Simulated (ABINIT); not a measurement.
# TiPt: band structure with LDA

Crystal: TiPt.

```
CELL_PARAMETERS angstrom
3.19200 0.00000 0.00000
0.00000 3.19200 0.00000
0.00000 0.00000 3.19200
ATOMIC_POSITIONS crystal
Pt 0.00000 0.00000 0.00000
Ti 0.50000 0.50000 0.50000
```

- Program: ABINIT 10.8.3 (patched build)
- Task: band structure
- Functional: LDA
- Potentials or basis: JTH PAW PBE v2.0
- Cutoff: 517 eV
- k mesh: 8 × 8 × 8
- Occupations: fermi-dirac, width 0.05 eV
- Spin: no spin polarisation
- Fine-grid cutoff: 1034.03 eV

```
Pressure                                              : -13.1 GPa
Band gap on the k mesh                                : none (metal or under the smearing width)
Valence electrons inside the program's atomic spheres : Pt 8.64; Ti 10.11
```

Levels at the corners of the path, in eV from the Fermi level:
```csv
point,band 7,band 8,band 9,band 10,band 11,band 12,band 13,band 14,band 15,band 16
Γ,-5.52,-2.95,-2.95,-2.95,0.61,0.61,2.19,2.19,2.19,7.50
X,-3.77,-3.33,-3.33,-2.40,-0.99,-0.72,0.17,0.17,1.35,2.66
M,-4.13,-4.13,-1.46,-0.87,0.11,0.11,1.00,2.09,2.42,2.42
Γ,-5.52,-2.95,-2.95,-2.95,0.61,0.61,2.19,2.19,2.19,7.50
R,-4.64,-1.93,-1.93,-1.93,-1.40,-1.40,2.15,2.15,3.75,8.19
X,-3.77,-3.33,-3.33,-2.40,-0.99,-0.72,0.17,0.17,1.35,2.66
```

It took 58 s on 1 thread of Intel(R) Xeon(R) 6975P-C (Granite Rapids) (shared host), peak memory 0.09 GiB.

Caveat: the PAW data sets were made with another functional, which shifts forces and pressure a little; spin-orbit coupling is left out, which moves the levels of the heavy elements.
